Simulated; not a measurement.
Input and command of a calculation (plane waves; scalar-relativistic PAW potentials unless the input names others):

```yaml
crystal:
  lattice:
    - [-2.1322023646, 3.0317906809, 3.5953442847]
    - [2.1322023646, -3.0317906809, 3.5953442847]
    - [2.1322023646, 3.0317906809, -3.5953442847]
  atoms:
    - { symbol: Rb, position: [0.2593292028, 0.2593292028, 0.0] }
    - { symbol: Rb, position: [0.7406707972, 0.7406707972, 0.0] }
    - { symbol: O, position: [0.6253778223, 0.0, 0.6253778223] }
    - { symbol: O, position: [0.3746221777, 0.0, 0.3746221777] }
basis:
  ecutwfc: 420
kpoints:
  mp_grid: { grid: [8, 8, 8] }
hamiltonian:
  xc: pbe
scf:
  occupations: { method: fixed }
  max_iter: 100
output:
  forces: true
  eigenvalues: true
  stress: true
```

```bash
dft run input.yaml --threads 4 --pin off --max-ram 9216MiB --backend cpu --events-out ev --progress --plain --runs-dir out
```

Abridged log:
```
Basis set: ecut = 420 eV, 1821 PW (Γ), exchange–correlation on 72×72×72 points (8 copies of the dense FFT grid, shifted against one another)
Bands: 19, of which v1, the nominal top of the filled ones, is band 15 counted from 1 (14 counted from 0)
Symmetry: 8 space group operations
k-points: 95 of 512
SCF iter   1: F=—  HF=-7668.571697 eV  |F-HF|=—  |Δ(HF+E_count)|=         —  Δρ=2.63e-3  dr2=5.87e-3  ethr=1.77e-3  ⟨swp⟩=5.0  Hψ=8615  notcnv=0  defer=190
SCF iter   2: F=—  HF=-7668.574696 eV  |F-HF|=—  |Δ(HF+E_count)|=   3.00e-3  Δρ=2.12e-3  dr2=3.57e-3  ethr=1.96e-5  ⟨swp⟩=3.0  Hψ=4102  notcnv=0  defer=190
SCF iter   3: F=—  HF=-7668.574389 eV  |F-HF|=—  |Δ(HF+E_count)|=   3.07e-4  Δρ=7.68e-4  dr2=3.27e-4  ethr=1.19e-5  ⟨swp⟩=2.4  Hψ=2511  notcnv=0  defer=190
SCF iter   4: F=—  HF=-7668.575155 eV  |F-HF|=—  |Δ(HF+E_count)|=   7.66e-4  Δρ=1.73e-4  dr2=3.35e-5  ethr=1.09e-6  ⟨swp⟩=3.0  Hψ=3190  notcnv=0  defer=190
SCF iter   5: F=—  HF=-7668.575211 eV  |F-HF|=—  |Δ(HF+E_count)|=   5.54e-5  Δρ=4.33e-5  dr2=1.68e-6  ethr=1.12e-7  ⟨swp⟩=2.0  Hψ=2995  notcnv=0  defer=187
SCF iter   6: F=—  HF=-7668.575214 eV  |F-HF|=—  |Δ(HF+E_count)|=   3.70e-6  Δρ=1.22e-5  dr2=1.38e-7  ethr=5.61e-9  ⟨swp⟩=2.0  Hψ=3068  notcnv=0  defer=190
SCF iter   7: F=-7668.575214 eV  HF=-7668.575214 eV  |F-HF|=1.29e-9  |Δ(HF+E_count)|=   4.04e-8  Δρ=2.69e-6  dr2=7.26e-9  ethr=3.33e-10  ⟨swp⟩=8.5  Hψ=10864  notcnv=0
SCF 1 converged in 7 iterations: F = -7668.575214 eV  dr2 = 7.26e-9
SCF converged after 7 iterations
Free energy (F): -7668.575214 eV
Harris-Foulkes:  -7668.575214 eV  (|F-HF|=1.29e-9)
Internal energy: -7668.575214 eV  (E = F + TS)
E sigma→0 (E₀):  -7668.575214 eV
Fermi energy:    5.513836 eV
--- Forces (eV/Å), atoms counted from 1 ---
  atom   1  Rb     0.00000000     0.00000000     0.00062454
  atom   2  Rb     0.00000000     0.00000000    -0.00062454
  atom   3  O      0.00000000    -0.00012632     0.00000000
  atom   4  O      0.00000000     0.00012632     0.00000000
--- Stress (GPa, compression-positive) ---
        0.003433       0.000000       0.000000
        0.000000      -0.005584       0.000000
        0.000000       0.000000       0.004533
  P = ⅓ Tr σ = 0.0008 GPa (0.008 kbar)
```

One setting here is unusual or wrong in general: fixed occupations typed without regard to the gap (scf.occupations: {"method": "gaussian", "width": 0.02} → {"method": "fixed"}). For this cell it did little harm to the result: the run converged in 7 SCF iterations with an energy at zero smearing within 0.01 meV/atom of the reference's, pressure 0.00 GPa, largest force 0.001 eV/Å, gap on the mesh 1.77 eV. A reference run on usual settings, whose relaxation ended at this geometry, converged, and the end of its own relaxation has pressure 0.00 GPa, largest force 0.001 eV/Å, gap on the mesh 1.77 eV.

It took 3.3 s on 4 threads of Intel(R) Xeon(R) Platinum 8259CL CPU @ 2.50GHz (Skylake/Cascade Lake), on a shared host, peak memory 0.49 GiB.